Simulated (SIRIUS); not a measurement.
# TlCl under changes of volume

One of the cells (34.040 Å³/atom); the others are scaled copies at fixed shape and fractional positions:

```
CELL_PARAMETERS angstrom
0.00000 3.24087 3.24087
3.24087 0.00000 3.24087
3.24087 3.24087 0.00000
ATOMIC_POSITIONS crystal
Tl 0.00000 0.00000 0.00000
Cl 0.50000 0.50000 0.50000
```

The cell comes from a database or a generator and needn't be the stable form of this composition.

```yaml
Program: SIRIUS 7.10.0
Functional: PBE
Potentials_or_basis: PseudoDojo 0.4.1 PBE standard (scalar relativistic)
Cutoff: 849 eV
Density_cutoff: 3397 eV
k_mesh: 7 × 7 × 7
Occupations: fermi-dirac, width 0.05 eV
Spin: no spin polarisation
```

```tsv
volume (Å³/atom)	energy over the lowest point (meV/atom)	pressure (GPa)	gap on the mesh (eV)
31.370	23.25	2.4	2.55
32.037	14.41	1.8	2.61
32.705	?	?	?
34.040	0.92	0.4	2.78
34.707	0.00	0.0	2.83
35.375	0.55	-0.3	2.87
```

**Question.** What does the run at 32.705 Å³/atom give?

**Answer.** Energy over the lowest point 7.91 meV/atom; pressure 1.3 GPa; gap on the mesh 2.67 eV.

Worked out: A Birch-Murnaghan fit of order 3 (a polynomial in V^(-2/3)) to the other rows has its minimum at 34.78 Å³/atom with B0 = V·E''(V) = 18.1 GPa and B' = 5.1. It gives 7.90 meV/atom at 32.705 Å³/atom, against the run's 7.91, and -dE/dV = 1.3 GPa, against 1.3. A straight line through the other rows of the gap, of slope 2.7 eV per unit of ln V, gives 2.67 eV, against the run's 2.67.

Energies are extrapolated to zero smearing.

Caveats: spin-orbit coupling is left out, which as a rule narrows the gap of such compounds by several tenths of an eV; an odd mesh through Γ misses points on the zone boundary, where band edges often lie.

Run times: 6 timed runs behind this (PBE single point; inputs of 2 atoms) took 47 to 50 s of wall time each (median 49 s), on one thread of Arm Neoverse V1. The hosts were shared with other jobs, which can slow a run.
